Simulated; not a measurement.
A plane-wave DFT run (scalar-relativistic PAW potentials unless the input names others): input and command.

```yaml
crystal:
  lattice:
    - [0.0, 2.1267565393, 3.5617636578]
    - [1.3015964766, 0.0, 3.5617636578]
    - [1.3015964766, 2.1267565393, 0.0]
  atoms:
    - { symbol: C, position: [0.1667039277, 0.8332960723, 0.1667039277] }
    - { symbol: C, position: [0.8332960723, 0.1667039277, 0.8332960723] }
basis:
  ecutwfc: 500
  ecutrho_ratio: 2
kpoints:
  mp_grid: { grid: [14, 14, 14] }
hamiltonian:
  xc: r2scan
scf:
  occupations: { method: gaussian, width: 0.05 }
  max_iter: 60
output:
  forces: true
  eigenvalues: true
  stress: true
```

```bash
dft run input.yaml --threads 1 --pin off --max-ram 2560MiB --backend cpu --events-out ev --progress --plain --runs-dir out
```

Abridged log:
```
Warning: basis.ecutrho_ratio = 2 (ecutrho = 1000 eV) is below the records' recommended 2000 eV
Basis set: ecut = 500 eV, 503 PW (Γ), exchange–correlation on 120×96×64 points (64 copies of the dense FFT grid, shifted against one another)
Bands: 8, of which v1, the nominal top of the filled ones, is band 4 counted from 1 (3 counted from 0)
Symmetry: 8 space group operations
k-points: 428 of 2744
SCF iter   1: F=—  HF=-503.107293 eV  |F-HF|=—  |Δ(HF+E_count)|=         —  Δρ=7.89e-3  dr2=3.77e-3  dr2_τ=3.26e-1  ethr=1.77e-3  ⟨swp⟩=4.5  Hψ=22724  notcnv=0
SCF iter   2: F=—  HF=-503.141587 eV  |F-HF|=—  |Δ(HF+E_count)|=   3.43e-2  Δρ=5.52e-3  dr2=1.93e-3  dr2_τ=6.34e-6  ethr=4.71e-5  ⟨swp⟩=2.0  Hψ=10272  notcnv=0
SCF iter   3: F=—  HF=-503.141495 eV  |F-HF|=—  |Δ(HF+E_count)|=   9.23e-5  Δρ=1.48e-3  dr2=1.66e-4  dr2_τ=3.94e-5  ethr=2.41e-5  ⟨swp⟩=3.0  Hψ=6092  notcnv=0
SCF iter   4: F=—  HF=-503.141504 eV  |F-HF|=—  |Δ(HF+E_count)|=   9.72e-6  Δρ=4.85e-4  dr2=1.68e-5  dr2_τ=5.52e-7  ethr=2.08e-6  ⟨swp⟩=1.7  Hψ=4199  notcnv=0
SCF iter   5: F=—  HF=-503.141504 eV  |F-HF|=—  |Δ(HF+E_count)|=   1.49e-7  Δρ=3.25e-5  dr2=1.07e-7  dr2_τ=3.72e-9  ethr=2.10e-7  ⟨swp⟩=2.0  Hψ=4736  notcnv=0
SCF iter   6: F=-503.141504 eV  HF=-503.141504 eV  |F-HF|=7.49e-10  |Δ(HF+E_count)|=   2.57e-8  Δρ=2.67e-6  dr2=9.56e-10  dr2_τ=7.15e-11  ethr=1.25e-9  ⟨swp⟩=5.5  Hψ=16932  notcnv=0
SCF 1 converged in 6 iterations: F = -503.141504 eV  dr2 = 9.56e-10
SCF converged after 6 iterations
Free energy (F): -503.141504 eV
Harris-Foulkes:  -503.141504 eV  (|F-HF|=7.49e-10)
Internal energy: -503.141363 eV  (E = F + TS)
E sigma→0 (E₀):  -503.141433 eV
Entropy (-TS):   -0.000142 eV (-0.071 meV/atom)
Fermi energy:    5.932265 eV
--- Forces (eV/Å), atoms counted from 1 ---
  atom   1  C      0.00000000     0.31729237     0.00000000
  atom   2  C      0.00000000    -0.31729237     0.00000000
--- Stress (GPa, compression-positive) ---
      -52.054734       0.000000       0.000000
        0.000000      -7.635263       0.000000
        0.000000       0.000000       0.092710
  P = ⅓ Tr σ = -19.8658 GPa (-198.658 kbar)
settings of this run that can trade accuracy for cost: basis.ecutrho_ratio < 4. Do not mix this run's numbers with those of runs without the same settings; the input reference describes each key
```

One setting here is unusual or wrong in general: a density cutoff too low for products of the waves, which reach up to 4 times the waves' cutoff (basis.ecutrho_ratio: not typed → 2). For this cell it did little harm to the result: the run converged in 6 SCF iterations (reference: 6) with an energy at zero smearing 0.48 meV/atom below the reference's, pressure -19.87 GPa, largest force 0.317 eV/Å, gap on the mesh 0.03 eV. A reference run from the same start on usual settings converged with pressure -19.94 GPa, largest force 0.317 eV/Å, gap on the mesh 0.03 eV.

The run took 11 s on 1 thread of Intel(R) Xeon(R) Processor @ 2.70GHz, on a shared host, peak memory 0.47 GiB.